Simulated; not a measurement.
A film clamped to a substrate in ZnSnO₃

These are results of DFT PBE, scalar-relativistic, plane waves, PAW, not measurements. Cutoff 420 eV, Γ-centred 6×6×6 k-points, Gaussian smearing of 0.05 eV. No spin polarisation. Energies are free energies at this smearing, counted from the undisturbed cell; pressure is positive in compression.

The starting cell (relaxed at this level; it needn't be the usual structure):

```
CELL_PARAMETERS angstrom
2.68581 1.55065 4.75938
-2.68581 1.55065 4.75938
0.00000 -3.10131 4.75938
ATOMIC_POSITIONS crystal
Zn 0.36636 0.36636 0.36636
Zn 0.63364 0.63364 0.63364
Sn 0.15017 0.15017 0.15017
Sn 0.84983 0.84983 0.84983
O 0.05055 0.44547 0.75978
O 0.75978 0.05055 0.44547
O 0.44547 0.75978 0.05055
O 0.94945 0.55453 0.24022
O 0.55453 0.24022 0.94945
O 0.24022 0.94945 0.55453
```

The cell (10 atoms, V0 = 118.93 Å³) is strained by p along both x and y and by q along z, fractional coordinates fixed. τp = (1/V0) ∂E/∂p = (σxx + σyy)(1 + p)(1 + q) and τq = (1/V0) ∂E/∂q = σzz(1 + p)², with tension positive.

| p | q | ΔE (meV/atom) | τp (GPa) | τq (GPa) |
| --- | --- | --- | --- | --- |
| 0.000 | 0.000 | 0.00 | 0.07 | 0.01 |
| -0.015 | 0.000 | 7.53 | -13.89 | -3.04 |
| 0.015 | 0.000 | 7.03 | 12.38 | 2.68 |
| 0.000 | -0.015 | 2.03 | -2.90 | -3.72 |
| 0.000 | 0.015 | 1.96 | 2.81 | 3.50 |

Get the second derivatives of the energy density.

Central differences give A = ∂τp/∂p = 876 GPa (C11 + C22 + 2 C12), C = ∂τq/∂q = 241 GPa (C33) and the cross term B = ∂τq/∂p = 191 GPa (C13 + C23); ∂τp/∂q = 190 GPa must equal B, and any difference shows higher-order terms. The ions are clamped.

A film of this crystal grows with z along the normal on a substrate that imposes p. How does its thickness respond, and what does the misfit cost?

Count p and q from the stress-free cell. A free surface needs τq = 0, so q = −(B/C) p = -0.79 p. The energy density left is (A − B²/C) p²/2 = M p², with the biaxial modulus M = 362 GPa; a misfit of 1 % costs 2.69 meV/atom, against 3.25 meV/atom if the thickness were held.

At p = 0.030 the energies along q are 23.3 (q = -0.030), 23.3 (q = -0.015), 27.0 (q = 0.000), 34.3 (q = 0.015), 44.9 (q = 0.030) meV/atom.

Does the linear rule hold at this misfit?

A parabola through the lowest point and its neighbours has its minimum at q = -0.022, 22.8 meV/atom. With the stress left in the starting cell, τp0 and τq0, linear elasticity gives q = −(τq0 + Bp)/C = -0.024 and E = V0(τp0 p + τq0 q + Ap²/2 + Bpq + Cq²/2)/N = 24.3 meV/atom. The two agree within a tenth in energy.

Forces appear on the atoms along this scan, and letting them relax would lower the energy and soften the response.

Cost: 25 runs of about 7.4 core-minutes in all, on Intel Xeon Processor @ 2.70GHz (shared hosts).

Stretching the film in its plane thins it, but the freedom to thin recovers only a modest part of the misfit energy, 2.69 against 3.25 meV/atom, because the coupling between plane and normal is weak beside the in-plane stiffness. The cell has the ilmenite arrangement, with zinc and tin in alternate layers of edge-sharing octahedra stacked along z. Tin(IV)–oxygen bonds are normally the stiffer, so the zinc layers would probably take up more of the thickness change than a uniform strain allows.

In every strained pair the stress is smaller in tension than in compression, as expected when bonds soften on stretching and repulsion steepens on shortening. This accounts for the linear estimate overshooting the energy at the larger tensile misfit, and suggests that it would fall short for an equal compressive one. The elastic cost alone doesn't tell at what thickness a film would give up coherence and form misfit dislocations.
